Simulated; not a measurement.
input.yaml

```yaml
crystal:
  lattice:
    - [2.7000042466, 0.0, 0.0]
    - [0.0, 4.9966657505, 0.0]
    - [0.0, 0.0, 28.6890709793]
  atoms:
    - { symbol: O, position: [0.5, 0.2195536447, 0.2962800715] }
    - { symbol: W, position: [0.0, 0.0, 0.3345188899] }
    - { symbol: O, position: [0.5, 0.7804463553, 0.3727577084] }
    - { symbol: O, position: [0.0, 0.2804463553, 0.3833631588] }
    - { symbol: W, position: [0.5, 0.5, 0.4216019773] }
    - { symbol: O, position: [0.0, 0.7195536447, 0.4598407957] }
    - { symbol: O, position: [0.5, 0.2211484566, 0.4721610196] }
    - { symbol: W, position: [0.0, -0.0055958418, 0.5081252938] }
    - { symbol: O, position: [0.5, 0.7689547312, 0.5482043883] }
    - { symbol: O, position: [0.0, 0.2473308349, 0.5643836008] }
    - { symbol: W, position: [0.5, 0.4956092262, 0.5930009468] }
    - { symbol: O, position: [0.0, 0.5457640737, 0.6411075492] }
    - { symbol: F, position: [0.0, 0.5457640737, 0.6843295831] }
basis:
  ecutwfc: 420
kpoints:
  mp_grid: { grid: [11, 6, 1] }
hamiltonian:
  xc: pbe
scf:
  occupations: { method: gaussian, width: 0.1 }
output:
  forces: true
  eigenvalues: true
  write_density: true
  write_potential: true
  elf: true
  volumetric_format: npy
relax:
  adjacent_minimum: "off"
  f_tol: 0.03
  max_steps: 70
  constraints: [{ sites: [0, 1, 2, 3, 4, 5] }]
efield:
  axis: 3
  dipole_correction: true
  ramp_width: 0.04
```

Command:
```bash
dft run input.yaml --threads 2 --pin off --max-ram 5120MiB --backend cpu --events-out ev --progress --plain --runs-dir out
```

All numbers below come from DFT PBE, scalar-relativistic, plane waves, PAW.

Abridged output:

```
Pseudopotentials: kind: paw
Pseudopotential: O, paw, valence charge 6, recommended cutoff 420 eV (normal)
Pseudopotential: W, paw, valence charge 14, recommended cutoff 420 eV (normal)
Pseudopotential: F, paw, valence charge 7, recommended cutoff 420 eV (normal)
Functional definition: PBE
Crystal: 13 atoms, lattice volume = 387.045 Å³
Basis set: ecut = 420 eV, 7623 PW (Γ), exchange–correlation on 40×72×384 points (8 copies of the dense FFT grid, shifted against one another)
Bands: 69, of which v1, the nominal top of the filled ones, is band 56 counted from 1 (55 counted from 0)
Symmetry: 2 space group operations
Space group: Pm (ITA 6), of the structure as read, at distance tolerance 7.3e-5 Å
k-points: 24 of 66 (time reversal used)
Initial density: superposition of atomic densities (neutral atoms: chi_scale 0, normalization atom), corrected by the library's trained network
Initial wavefunctions: pseudopotential atomic-orbital guess
Functional: x = pbe(κ = 0.804, μ = 0.21951497), c = pbe(β = 0.06672455)
SCF iter   1: F=—  HF=-46880.020109 eV  |F-HF|=—  |Δ(HF+E_count)|=         —  Δρ=9.51e-3  dr2=1.46e0  ethr=1.77e-3  p=0.197 e·Å  D=9.19e-2 V/Å  ΔV_dip=-2.64 eV  dr2_dipole=3.39e-2  V_vac-E_F(+/−)=2.92/5.56 eV  ⟨swp⟩=6.6  Hψ=7203  notcnv=0
efield: sawtooth ramp at fractional position 0.9703 (placed from the atoms, in the widest stretch of the axis that holds none; the zero of the levels goes with the place), width 0.0400; the density the first Hamiltonian is built on has a dipole p = 0.197 e·Å; the dipole correction subtracts the counter field D = 9.19e-2 V/Å, which shifts the + side's vacuum level by -2.64 eV against the − side's; the planar-averaged density in the ramp window peaks in size at 4.9e-6 e/Å³
SCF iter   2: F=—  HF=-46879.976313 eV  |F-HF|=—  |Δ(HF+E_count)|=   4.38e-2  Δρ=5.99e-3  dr2=5.64e-1  ethr=1.31e-3  p=0.224 e·Å  D=1.05e-1 V/Å  ΔV_dip=-3.00 eV  dr2_dipole=1.57e-2  V_vac-E_F(+/−)=2.56/5.56 eV  ⟨swp⟩=2.2  Hψ=2121  notcnv=0  defer=117
SCF iter   3: F=—  HF=-46879.943798 eV  |F-HF|=—  |Δ(HF+E_count)|=   3.25e-2  Δρ=1.37e-3  dr2=1.30e-2  ethr=5.08e-4  p=0.209 e·Å  D=9.76e-2 V/Å  ΔV_dip=-2.80 eV  dr2_dipole=5.52e-5  V_vac-E_F(+/−)=2.83/5.63 eV  ⟨swp⟩=2.2  Hψ=1913  notcnv=0  defer=117
SCF iter   4: F=—  HF=-46879.943772 eV  |F-HF|=—  |Δ(HF+E_count)|=   2.58e-5  Δρ=5.98e-4  dr2=1.41e-3  ethr=1.17e-5  p=0.213 e·Å  D=9.97e-2 V/Å  ΔV_dip=-2.86 eV  dr2_dipole=7.09e-5  V_vac-E_F(+/−)=2.76/5.62 eV  ⟨swp⟩=2.0  Hψ=2602  notcnv=0  defer=108
SCF iter   5: F=—  HF=-46879.943765 eV  |F-HF|=—  |Δ(HF+E_count)|=   6.99e-6  Δρ=2.46e-4  dr2=2.14e-4  ethr=1.27e-6  p=0.212 e·Å  D=9.89e-2 V/Å  ΔV_dip=-2.84 eV  dr2_dipole=2.22e-7  V_vac-E_F(+/−)=2.79/5.62 eV  ⟨swp⟩=2.2  Hψ=2518  notcnv=0  defer=108
SCF iter   6: F=-46879.943772 eV  HF=-46879.943770 eV  |F-HF|=1.52e-6  |Δ(HF+E_count)|=   5.23e-6  Δρ=5.89e-5  dr2=1.83e-5  ethr=2.03e-8  p=0.212 e·Å  D=9.91e-2 V/Å  ΔV_dip=-2.84 eV  dr2_dipole=1.93e-6  V_vac-E_F(+/−)=2.78/5.62 eV  ⟨swp⟩=25.1  Hψ=19457  notcnv=0
SCF 1 converged in 6 iterations: F = -46879.943772 eV  dr2 = 1.83e-5
relax step   1: F+E_penalty+E_count = -46879.94377177 eV  Δ(F+E_penalty+E_count) = +0.000e0 eV  max|allowed force component| = 1.187e1 eV/Å  Δτ_max = 0.0000 Å  (6 SCF iters, dr2 threshold 2.25e-5 eV, accepted)
Initial density: handed on by an earlier stage of this run
Initial wavefunctions: those handed on with the density
SCF iter   1: F=—  HF=-46881.777444 eV  |F-HF|=—  |Δ(HF+E_count)|=         —  Δρ=3.66e-2  dr2=1.96e1  ethr=3.10e-3  p=0.212 e·Å  D=9.91e-2 V/Å  ΔV_dip=-2.84 eV  dr2_dipole=8.46e0  V_vac-E_F(+/−)=2.98/5.82 eV  ⟨swp⟩=3.7  Hψ=3963  notcnv=0  defer=67
efield: sawtooth ramp at fractional position 0.9703 (handed on by an earlier solve), width 0.0400; the density the first Hamiltonian is built on has a dipole p = 0.212 e·Å; the dipole correction subtracts the counter field D = 9.91e-2 V/Å, which shifts the + side's vacuum level by -2.84 eV against the − side's; the planar-averaged density in the ramp window peaks in size at 3.9e-6 e/Å³
SCF iter   2: F=—  HF=-46882.120102 eV  |F-HF|=—  |Δ(HF+E_count)|=   3.43e-1  Δρ=3.07e-2  dr2=1.26e1  ethr=3.10e-3  p=-0.113 e·Å  D=-5.27e-2 V/Å  ΔV_dip=1.51 eV  dr2_dipole=3.94e0  V_vac-E_F(+/−)=7.04/5.52 eV  ⟨swp⟩=3.8  Hψ=3243  notcnv=0  defer=101
SCF iter   3: F=—  HF=-46881.199679 eV  |F-HF|=—  |Δ(HF+E_count)|=   9.20e-1  Δρ=1.07e-2  dr2=1.61e0  ethr=3.10e-3  p=0.013 e·Å  D=6.23e-3 V/Å  ΔV_dip=-0.18 eV  dr2_dipole=7.19e-1  V_vac-E_F(+/−)=5.35/5.53 eV  ⟨swp⟩=2.7  Hψ=2646  notcnv=0  defer=99
SCF iter   4: F=—  HF=-46881.129390 eV  |F-HF|=—  |Δ(HF+E_count)|=   7.03e-2  Δρ=3.92e-3  dr2=1.82e-1  ethr=1.45e-3  p=0.054 e·Å  D=2.55e-2 V/Å  ΔV_dip=-0.73 eV  dr2_dipole=8.32e-2  V_vac-E_F(+/−)=4.85/5.58 eV  ⟨swp⟩=2.0  Hψ=2007  notcnv=0  defer=104
SCF iter   5: F=—  HF=-46881.131975 eV  |F-HF|=—  |Δ(HF+E_count)|=   2.58e-3  Δρ=4.06e-3  dr2=2.64e-1  ethr=1.64e-4  p=0.076 e·Å  D=3.55e-2 V/Å  ΔV_dip=-1.02 eV  dr2_dipole=1.09e-1  V_vac-E_F(+/−)=4.64/5.66 eV  ⟨swp⟩=2.0  Hψ=2190  notcnv=0  defer=107
SCF iter   6: F=—  HF=-46881.125834 eV  |F-HF|=—  |Δ(HF+E_count)|=   6.14e-3  Δρ=1.03e-3  dr2=1.64e-2  ethr=1.64e-4  p=0.069 e·Å  D=3.23e-2 V/Å  ΔV_dip=-0.93 eV  dr2_dipole=6.89e-3  V_vac-E_F(+/−)=4.70/5.63 eV  ⟨swp⟩=1.1  Hψ=1664  notcnv=0  defer=106
SCF iter   7: F=—  HF=-46881.125389 eV  |F-HF|=—  |Δ(HF+E_count)|=   4.45e-4  Δρ=1.07e-4  dr2=3.28e-5  ethr=1.48e-5  p=0.067 e·Å  D=3.12e-2 V/Å  ΔV_dip=-0.90 eV  dr2_dipole=5.88e-7  V_vac-E_F(+/−)=4.73/5.62 eV  ⟨swp⟩=1.1  Hψ=1655  notcnv=0  defer=105
SCF iter   8: F=—  HF=-46881.125390 eV  |F-HF|=—  |Δ(HF+E_count)|=   1.83e-6  Δρ=1.03e-4  dr2=1.81e-4  ethr=2.96e-8  p=0.067 e·Å  D=3.14e-2 V/Å  ΔV_dip=-0.90 eV  dr2_dipole=7.54e-5  V_vac-E_F(+/−)=4.72/5.62 eV  ⟨swp⟩=28.7  Hψ=21394  notcnv=0
SCF iter   9: F=-46881.125363 eV  HF=-46881.125391 eV  |F-HF|=2.81e-5  |Δ(HF+E_count)|=   7.03e-7  Δρ=3.49e-5  dr2=2.17e-5  ethr=2.96e-8  p=0.067 e·Å  D=3.14e-2 V/Å  ΔV_dip=-0.90 eV  dr2_dipole=8.34e-6  V_vac-E_F(+/−)=4.72/5.62 eV  ⟨swp⟩=14.3  Hψ=15726  notcnv=0
SCF 2 converged in 9 iterations: F = -46881.125363 eV  dr2 = 2.17e-5
relax step   2: F+E_penalty+E_count = -46881.12536295 eV  Δ(F+E_penalty+E_count) = -1.182e0 eV  max|allowed force component| = 6.348e0 eV/Å  Δτ_max = 0.1947 Å  (9 SCF iters, dr2 threshold 1.00e-4 eV, accepted)
SCF iter   1: F=—  HF=-46883.052351 eV  |F-HF|=—  |Δ(HF+E_count)|=         —  Δρ=4.44e-2  dr2=3.90e1  ethr=3.10e-3  p=0.067 e·Å  D=3.14e-2 V/Å  ΔV_dip=-0.90 eV  dr2_dipole=1.79e1  V_vac-E_F(+/−)=4.98/5.88 eV  ⟨swp⟩=3.4  Hψ=4037  notcnv=0  defer=66
efield: sawtooth ramp at fractional position 0.9703 (handed on by an earlier solve), width 0.0400; the density the first Hamiltonian is built on has a dipole p = 0.067 e·Å; the dipole correction subtracts the counter field D = 3.14e-2 V/Å, which shifts the + side's vacuum level by -0.90 eV against the − side's; the planar-averaged density in the ramp window peaks in size at 1.2e-6 e/Å³
   ...
SCF iter   1: F=—  HF=-46886.466003 eV  |F-HF|=—  |Δ(HF+E_count)|=         —  Δρ=1.10e-2  dr2=2.23e-1  ethr=1.89e-3  p=-0.049 e·Å  D=-2.31e-2 V/Å  ΔV_dip=0.66 eV  dr2_dipole=2.51e-3  V_vac-E_F(+/−)=6.27/5.61 eV  ⟨swp⟩=4.1  Hψ=3968  notcnv=0  defer=87
efield: sawtooth ramp at fractional position 0.9703 (handed on by an earlier solve), width 0.0400; the density the first Hamiltonian is built on has a dipole p = -0.049 e·Å; the dipole correction subtracts the counter field D = -2.31e-2 V/Å, which shifts the + side's vacuum level by +0.66 eV against the − side's; the planar-averaged density in the ramp window peaks in size at 2.1e-6 e/Å³
SCF iter   2: F=—  HF=-46886.435711 eV  |F-HF|=—  |Δ(HF+E_count)|=   3.03e-2  Δρ=4.85e-3  dr2=9.09e-2  ethr=2.01e-4  p=-0.046 e·Å  D=-2.13e-2 V/Å  ΔV_dip=0.61 eV  dr2_dipole=2.28e-3  V_vac-E_F(+/−)=6.22/5.61 eV  ⟨swp⟩=2.8  Hψ=3362  notcnv=0  defer=113
SCF iter   3: F=—  HF=-46886.411897 eV  |F-HF|=—  |Δ(HF+E_count)|=   2.38e-2  Δρ=1.55e-3  dr2=9.59e-3  ethr=8.19e-5  p=-0.054 e·Å  D=-2.52e-2 V/Å  ΔV_dip=0.72 eV  dr2_dipole=2.38e-4  V_vac-E_F(+/−)=6.33/5.61 eV  ⟨swp⟩=2.2  Hψ=2947  notcnv=0  defer=113
SCF iter   4: F=—  HF=-46886.410106 eV  |F-HF|=—  |Δ(HF+E_count)|=   1.79e-3  Δρ=2.75e-4  dr2=2.63e-4  ethr=8.64e-6  p=-0.051 e·Å  D=-2.37e-2 V/Å  ΔV_dip=0.68 eV  dr2_dipole=2.90e-6  V_vac-E_F(+/−)=6.29/5.61 eV  ⟨swp⟩=2.5  Hψ=2547  notcnv=0  defer=112
SCF iter   5: F=-46886.410074 eV  HF=-46886.410069 eV  |F-HF|=5.43e-6  |Δ(HF+E_count)|=   3.69e-5  Δρ=6.92e-5  dr2=1.41e-5  ethr=8.04e-8  p=-0.050 e·Å  D=-2.35e-2 V/Å  ΔV_dip=0.67 eV  dr2_dipole=1.53e-6  V_vac-E_F(+/−)=6.28/5.61 eV  ⟨swp⟩=24.4  Hψ=20943  notcnv=0
SCF 27 converged in 5 iterations: F = -46886.410074 eV  dr2 = 1.41e-5
relax step  27: F+E_penalty+E_count = -46886.41007408 eV  Δ(F+E_penalty+E_count) = -4.615e-2 eV  max|allowed force component| = 1.805e-1 eV/Å  Δτ_max = 0.1955 Å  (5 SCF iters, dr2 threshold 8.93e-5 eV, accepted)
SCF iter   1: F=—  HF=-46886.420034 eV  |F-HF|=—  |Δ(HF+E_count)|=         —  Δρ=3.28e-3  dr2=1.98e-2  ethr=1.52e-4  p=-0.050 e·Å  D=-2.35e-2 V/Å  ΔV_dip=0.67 eV  dr2_dipole=2.18e-3  V_vac-E_F(+/−)=6.28/5.60 eV  ⟨swp⟩=2.6  Hψ=3353  notcnv=0  defer=114
efield: sawtooth ramp at fractional position 0.9703 (handed on by an earlier solve), width 0.0400; the density the first Hamiltonian is built on has a dipole p = -0.050 e·Å; the dipole correction subtracts the counter field D = -2.35e-2 V/Å, which shifts the + side's vacuum level by +0.67 eV against the − side's; the planar-averaged density in the ramp window peaks in size at 1.3e-6 e/Å³
SCF iter   2: F=—  HF=-46886.418284 eV  |F-HF|=—  |Δ(HF+E_count)|=   1.75e-3  Δρ=1.27e-3  dr2=6.46e-3  ethr=1.79e-5  p=-0.040 e·Å  D=-1.88e-2 V/Å  ΔV_dip=0.54 eV  dr2_dipole=3.22e-4  V_vac-E_F(+/−)=6.15/5.61 eV  ⟨swp⟩=2.8  Hψ=2965  notcnv=0  defer=114
SCF iter   3: F=—  HF=-46886.416779 eV  |F-HF|=—  |Δ(HF+E_count)|=   1.50e-3  Δρ=4.64e-4  dr2=1.01e-3  ethr=5.82e-6  p=-0.046 e·Å  D=-2.16e-2 V/Å  ΔV_dip=0.62 eV  dr2_dipole=8.42e-5  V_vac-E_F(+/−)=6.23/5.61 eV  ⟨swp⟩=2.2  Hψ=2769  notcnv=0  defer=114
SCF iter   4: F=—  HF=-46886.416622 eV  |F-HF|=—  |Δ(HF+E_count)|=   1.58e-4  Δρ=7.40e-5  dr2=2.59e-5  ethr=9.06e-7  p=-0.045 e·Å  D=-2.10e-2 V/Å  ΔV_dip=0.60 eV  dr2_dipole=1.10e-6  V_vac-E_F(+/−)=6.21/5.61 eV  ⟨swp⟩=2.2  Hψ=2332  notcnv=0  defer=114
SCF iter   5: F=-46886.416619 eV  HF=-46886.416617 eV  |F-HF|=1.85e-6  |Δ(HF+E_count)|=   4.86e-6  Δρ=2.11e-5  dr2=1.12e-6  ethr=7.02e-9  p=-0.045 e·Å  D=-2.09e-2 V/Å  ΔV_dip=0.60 eV  dr2_dipole=1.73e-9  V_vac-E_F(+/−)=6.21/5.61 eV  ⟨swp⟩=23.8  Hψ=20720  notcnv=0
SCF 28 converged in 5 iterations: F = -46886.416619 eV  dr2 = 1.12e-6
relax step  28: F+E_penalty+E_count = -46886.41661882 eV  Δ(F+E_penalty+E_count) = -6.545e-3 eV  max|allowed force component| = 3.458e-2 eV/Å  Δτ_max = 0.0577 Å  (5 SCF iters, dr2 threshold 7.79e-6 eV, accepted)
SCF iter   1: F=—  HF=-46886.416673 eV  |F-HF|=—  |Δ(HF+E_count)|=         —  Δρ=2.92e-4  dr2=1.96e-4  ethr=1.47e-6  p=-0.045 e·Å  D=-2.09e-2 V/Å  ΔV_dip=0.60 eV  dr2_dipole=1.98e-5  V_vac-E_F(+/−)=6.21/5.61 eV  ⟨swp⟩=2.0  Hψ=3064  notcnv=0
efield: sawtooth ramp at fractional position 0.9703 (handed on by an earlier solve), width 0.0400; the density the first Hamiltonian is built on has a dipole p = -0.045 e·Å; the dipole correction subtracts the counter field D = -2.09e-2 V/Å, which shifts the + side's vacuum level by +0.60 eV against the − side's; the planar-averaged density in the ramp window peaks in size at 8.7e-7 e/Å³
SCF iter   2: F=—  HF=-46886.416651 eV  |F-HF|=—  |Δ(HF+E_count)|=   2.19e-5  Δρ=1.45e-4  dr2=8.46e-5  ethr=1.77e-7  p=-0.046 e·Å  D=-2.15e-2 V/Å  ΔV_dip=0.62 eV  dr2_dipole=1.46e-6  V_vac-E_F(+/−)=6.22/5.61 eV  ⟨swp⟩=2.3  Hψ=3118  notcnv=0
SCF iter   3: F=—  HF=-46886.416731 eV  |F-HF|=—  |Δ(HF+E_count)|=   8.06e-5  Δρ=7.29e-5  dr2=1.64e-5  ethr=7.63e-8  p=-0.045 e·Å  D=-2.12e-2 V/Å  ΔV_dip=0.61 eV  dr2_dipole=5.71e-7  V_vac-E_F(+/−)=6.22/5.61 eV  ⟨swp⟩=2.0  Hψ=2761  notcnv=0
SCF iter   4: F=—  HF=-46886.416730 eV  |F-HF|=—  |Δ(HF+E_count)|=   9.87e-7  Δρ=9.10e-6  dr2=4.50e-7  ethr=1.47e-8  p=-0.045 e·Å  D=-2.12e-2 V/Å  ΔV_dip=0.61 eV  dr2_dipole=4.61e-8  V_vac-E_F(+/−)=6.22/5.61 eV  ⟨swp⟩=2.1  Hψ=2483  notcnv=0
SCF iter   5: F=-46886.416731 eV  HF=-46886.416731 eV  |F-HF|=1.79e-7  |Δ(HF+E_count)|=   1.66e-7  Δρ=3.35e-6  dr2=3.76e-8  ethr=9.01e-11  p=-0.045 e·Å  D=-2.12e-2 V/Å  ΔV_dip=0.61 eV  dr2_dipole=2.14e-9  V_vac-E_F(+/−)=6.22/5.61 eV  ⟨swp⟩=19.2  Hψ=16113  notcnv=0
SCF 29 converged in 5 iterations: F = -46886.416731 eV  dr2 = 3.76e-8
relax step  29: F+E_penalty+E_count = -46886.41673079 eV  Δ(F+E_penalty+E_count) = -1.120e-4 eV  max|allowed force component| = 1.081e-2 eV/Å  Δτ_max = 0.0041 Å  (5 SCF iters, accepted)
WARN: The output density's exchange-correlation potential varies sharply where the density is thin. Do not read a vacuum level from v_tot or v_xc, or from such a field of the output density. On a cell that repeats whose density bears no net charge and no dipole along the vacuum's axis use v_es (v_loc + v_h of the components); under efield.dipole_correction with no amplitude use v_es + v_field, which holds any external_charges[].barrier, or the levels of the report's work_function block, which leave it out; under a non-zero efield.amplitude the vacuum is tilted and has no level; on a cell that repeats and bears such a dipole with no correction it is tilted too, and efield.dipole_correction wi ...
SCF converged after 5 iterations
Free energy (F): -46886.416731 eV
Harris-Foulkes:  -46886.416731 eV  (|F-HF|=1.79e-7)
Internal energy: -46886.396748 eV  (E = F + TS)
E sigma→0 (E₀):  -46886.406739 eV
Entropy (-TS):   -0.019983 eV (-1.537 meV/atom)
Fermi energy:    1.279221 eV
Dipole field:    D = -0.021295 V/Å  (p = -0.045548 e·Å, saw-weighted, corrected)
Work function:   Φ+ = 6.2175 eV   Φ− = 5.6066 eV
Levels:          The Fermi level and band energies are counted from a zero that moves with the ramp; work functions are not
--- Per-component energies (eV) ---
  E_band       = -2093.674509
  E_kinetic    = 3395.417950
  E_local      = -164829.498551  (includes V_loc(G=0)·N_el)
  E_nonlocal   = 456.409853
  E_hartree    = 80765.704428
  E_xc         = -1728.489449
  E_vxc        = -1798.168172  (∫ρ·V_xc dr)
  E_paw        = -35712.341869  (= ΣΔE_a)
  E_vpaw       = -848.291514  (= ΣTr[D̂ρ^β])
  E_aug_tail   = 0.021404  (compensation charges beyond the density's cutoff)
  E_efield     = 0.000485  (sawtooth field / dipole correction)
  E_vefield    = -0.994189  (∫n·V_field dr)
  E_ewald      = 70766.379002
  E_smearing   = -0.019983  (= −TS)
--- Forces (eV/Å), atoms counted from 1 ---
  atom   1  O      0.00000000    -2.47783319     1.57485062
  atom   2  W      0.00000000     4.35552316    -0.88017315
  atom   3  O      0.00000000    -0.83087964     0.06003476
  atom   4  O      0.00000000    -1.05456598    -0.57934954
  atom   5  W      0.00000000     0.21675920    -0.01691403
  atom   6  O      0.00000000    -0.21226240    -0.16103187
  atom   7  O      0.00000000    -0.00418984     0.00650004
  atom   8  W      0.00000000     0.01080948    -0.00651625
  atom   9  O      0.00000000    -0.00340838     0.00587276
  atom  10  O      0.00000000    -0.00269839    -0.00277104
  atom  11  W      0.00000000    -0.00510210     0.00182688
  atom  12  O      0.00000000     0.00689949     0.00178782
  atom  13  F      0.00000000     0.00088603    -0.00415693
--- Band table (eV; the first three rows and the last of 24) ---
  k-point 0: bands = ["-74.7082", "-74.3868", "-74.2708", "-74.2390", "-39.2138", "-38.8007", "-38.7910", "-38.7372", "-38.7348", "-38.6408", "-38.5734", "-38.4378", "-38.4365", "-38.0515", "-37.9119", "-37.8754", "-23.1214", "-19.8264", "-19.3210", "-18.9524", "-18.5550", "-18.4741", "-18.2169", "-17.2301", "-16.7082", "-8.0633", "-7.6176", "-7.2062", "-6.8656", "-6.7005", "-5.9196", "-5.6246", "-5.3037", "-4.6557", "-4.5984", "-4.5382", "-4.3374", "-4.1576", "-3.9064", "-3.7760", "-3.5576", "-3.3424", "-3.0785", "-2.7489", "-2.6990", "-2.4261", "-2.3264", "-2.1833", "-1.7653", "-1.6786", "-1.3792", "-1.3110", "-1.2272", "-1.1179", "-0.1805", "0.6384", "1.3997", "2.0011", "2.4256", "2.6266" ...
  k-point 1: bands = ["-74.7082", "-74.3868", "-74.2708", "-74.2390", "-39.2139", "-38.8012", "-38.7913", "-38.7411", "-38.7313", "-38.6407", "-38.5730", "-38.4378", "-38.4363", "-38.0515", "-37.9118", "-37.8755", "-23.1182", "-19.7590", "-19.3468", "-18.9517", "-18.6368", "-18.4027", "-18.2556", "-17.2444", "-16.7100", "-7.9902", "-7.7230", "-7.1054", "-6.8910", "-6.5313", "-5.8150", "-5.5678", "-5.2900", "-4.6628", "-4.5453", "-4.4850", "-4.3426", "-4.1643", "-3.9085", "-3.7768", "-3.6308", "-3.4312", "-3.0951", "-2.9228", "-2.7387", "-2.6203", "-2.4017", "-2.2250", "-1.8980", "-1.6902", "-1.4923", "-1.3271", "-1.2043", "-1.1216", "-0.1735", "0.6891", "1.6074", "2.1184", "2.5875", "2.6239" ...
  k-point 2: bands = ["-74.7082", "-74.3868", "-74.2708", "-74.2390", "-39.2142", "-38.8021", "-38.7919", "-38.7450", "-38.7282", "-38.6404", "-38.5723", "-38.4378", "-38.4360", "-38.0514", "-37.9115", "-37.8758", "-23.1119", "-19.5855", "-19.3773", "-19.0414", "-18.6769", "-18.4486", "-18.2338", "-17.2741", "-16.7140", "-7.8876", "-7.8093", "-7.0631", "-6.8805", "-6.0469", "-5.5318", "-5.4593", "-5.1925", "-4.6620", "-4.5575", "-4.3553", "-4.3367", "-4.1797", "-4.1368", "-3.9140", "-3.7737", "-3.6267", "-3.3376", "-3.1194", "-2.9295", "-2.6781", "-2.4093", "-2.3973", "-2.0764", "-1.7018", "-1.6838", "-1.3318", "-1.2562", "-1.1223", "-0.1571", "0.7809", "1.9221", "2.4912", "2.6294", "2.8776" ...
  k-point 23: bands = ["-74.6352", "-74.3153", "-74.2003", "-74.1676", "-39.5573", "-39.1265", "-39.0645", "-38.9813", "-38.9314", "-38.6889", "-38.6664", "-38.5496", "-38.5427", "-38.5323", "-38.3900", "-38.2550", "-22.8524", "-18.9362", "-18.9259", "-18.6437", "-18.2844", "-18.0575", "-17.9228", "-16.9910", "-16.3449", "-7.2826", "-7.2467", "-7.0885", "-7.0024", "-6.7634", "-6.5416", "-6.3593", "-6.1858", "-5.7714", "-5.5231", "-5.4586", "-5.0423", "-4.6897", "-4.5488", "-4.3263", "-3.9144", "-3.7073", "-3.6204", "-3.1411", "-2.9656", "-2.7208", "-2.5747", "-2.3853", "-2.2782", "-2.1977", "-1.9241", "-1.4714", "0.1711", "0.3009", "0.9095", "1.5443", "1.7071", "2.3095", "2.4546", "3.0541",  ...
--- Relaxed structure (29 steps of the walk, 29 accepted, 0 SCFs on fresh bases) ---
  F+E_penalty+E_count = -46886.41673079 eV   max|allowed force component| = 1.081e-2 eV/Å
  atoms:
    - { symbol: O, position: [0.5, 0.2195536447, 0.2962800715] }
    - { symbol: W, position: [0.0, 0.0, 0.3345188899] }
    - { symbol: O, position: [0.5, 0.78044635, 0.37275770] }
    - { symbol: O, position: [0.0, 0.28044635, 0.38336315] }
    - { symbol: W, position: [0.5, 0.49999999, 0.42160197] }
    - { symbol: O, position: [0.0, 0.7195536447, 0.4598407957] }
    - { symbol: O, position: [0.5, 0.21282408, 0.47007990] }
    - { symbol: W, position: [0.0, 0.00289660, 0.50956912] }
    - { symbol: O, position: [0.5, 0.76956280, 0.54444307] }
    - { symbol: O, position: [0.0, 0.28617115, 0.55561865] }
    - { symbol: W, position: [0.5, 0.51633524, 0.59781254] }
    - { symbol: O, position: [0.0, 0.75435196, 0.62306642] }
    - { symbol: F, position: [0.0, 1.28925720, 0.63902346] }
```

The relaxation met its thresholds.

Time: 17 min on 2 threads of Intel(R) Xeon(R) Platinum 8259CL CPU @ 2.50GHz (Skylake/Cascade Lake) (shared host), peak memory 1.1 GiB.

Spin–orbit coupling is left out, which can shift energies with elements as heavy as these. Spin polarisation was left out, and a magnetic state may lie lower.